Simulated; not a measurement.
Ti₂O₃: relaxed-ion elastic tensor

Level of theory: DFT PBE, scalar-relativistic, plane waves, PAW. Plane waves to 420 eV; Γ-centred k mesh 12×12×12; Fermi-Dirac smearing of 0.15 eV. No spin polarisation.

Relaxed structure:
```yaml
crystal:
  lattice:
    - [2.54555, 1.46967, 4.69595]
    - [-2.54555, 1.46967, 4.69595]
    - [0.00000, -2.93935, 4.69595]
  atoms:
    - { symbol: Ti, position: [0.34585, 0.34585, 0.34585] }
    - { symbol: Ti, position: [0.15415, 0.15415, 0.15415] }
    - { symbol: Ti, position: [0.65415, 0.65415, 0.65415] }
    - { symbol: Ti, position: [0.84585, 0.84585, 0.84585] }
    - { symbol: O, position: [0.56187, 0.93813, 0.25000] }
    - { symbol: O, position: [0.25000, 0.56187, 0.93813] }
    - { symbol: O, position: [0.93813, 0.25000, 0.56187] }
    - { symbol: O, position: [0.43813, 0.06187, 0.75000] }
    - { symbol: O, position: [0.75000, 0.43813, 0.06187] }
    - { symbol: O, position: [0.06187, 0.75000, 0.43813] }
```

It was relaxed at this level from a cell as deposited in COD. In a metal, frequencies and elastic constants depend on the k mesh and the smearing, soft modes and shear constants most.

(1) Give the relaxed-ion elastic constants (GPa, Voigt order xx yy zz yz xz xy, on the Cartesian axes of the cell above).

(2) Is the crystal stable against homogeneous strain?

(3) And the moduli of a polycrystal (Hill averages)?

Answers

(1)
C11 = 326.4, C12 = 163.3, C13 = 156.2, C14 = -10.0, C22 = 326.4, C23 = 156.2, C24 = 10.0, C33 = 307.1, C44 = 88.7, C55 = 88.7, C56 = -10.0, C66 = 81.5 GPa; the others vanish.

(2) Yes: the least eigenvalue of the tensor is 74.5 GPa.

(3) B = 212 GPa, G = 84 GPa, E = 221 GPa, ν = 0.33.

Time and hardware: the PBE elastic-constant run behind this (10 atoms in its input) needed 32 min on one thread of AMD EPYC 9R45 (Zen 5), with a peak memory of 2.2 GiB. The command was `dft run input.yaml --threads 1 --pin off --max-ram 2560MiB --backend cpu --events-out ev --progress --plain --runs-dir out`. The host was shared, so the time is rough. The program was a development build.
